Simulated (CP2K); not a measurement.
Runs of CP2K 2026.2 on SrC2. The structure is tetragonal, space group I4/mmm (No. 139). Conventional cell: a = 4.114 Å, b = 4.114 Å, c = 6.766 Å, α = 90.00°, β = 90.00°, γ = 90.00°. Sr (site symmetry 4/mmm) is surrounded by 10 C at 2.79 to 2.97 Å. C (site symmetry 4mm) is surrounded by 1 C at 1.19 Å. 

| level | cutoff radius of the dispersion sum (A) | gap on the mesh (eV) | pressure (GPa) | largest force (eV/Å) |
| --- | --- | --- | --- | --- |
| PBEsol | - | 1.83 | 6.3 | 7.08 |
| PBEsol+D3(BJ) | 20 | 1.83 | 4.8 | 7.08 |
| PBEsol+D4 | 20 | 1.83 | (a) | 7.08 |
| PBEsol+D3(BJ)+ATM | 20 | 1.83 | 4.9 | 7.08 |
| PBEsol+D3 | 20 | 1.83 | 5.7 | (b) |

Alike in all rows: task single point; potentials or basis POTENTIAL_UZH Sr GTH-PBE-q10, C GTH-PBE-q4; TZVP-MOLOPT-PBE-GTH basis; no spin polarisation; cell as given; k mesh 9 × 9 × 9; smearing fermi-dirac 0.05 eV.

Task: Estimate the missing entries.

Result: (a) 5.6; (b) 7.09.

Caveats: the potentials were made for another functional, which shifts forces and pressure; an odd mesh through Γ misses points on the zone boundary, where band edges often lie; the basis of atomic orbitals isn't converged, which shifts pressures, moduli and gaps.

A k mesh can miss the band edges, and the runs leave out spin-orbit coupling on Sr.

Timing: 5 timed runs behind this (inputs of 3 atoms) took 49 to 68 s of wall time each (median 49 s), on one thread of Intel Xeon Platinum 8488C (Sapphire Rapids). Of these: PBEsol single point, 49 s; PBEsol+D3(BJ) single point, 49 s; PBEsol+D3 single point, 49 s; PBEsol+D4 single point, 49 s. The times give a sense of scale, and aren't a controlled comparison. The hosts were shared with other jobs, which can slow a run.
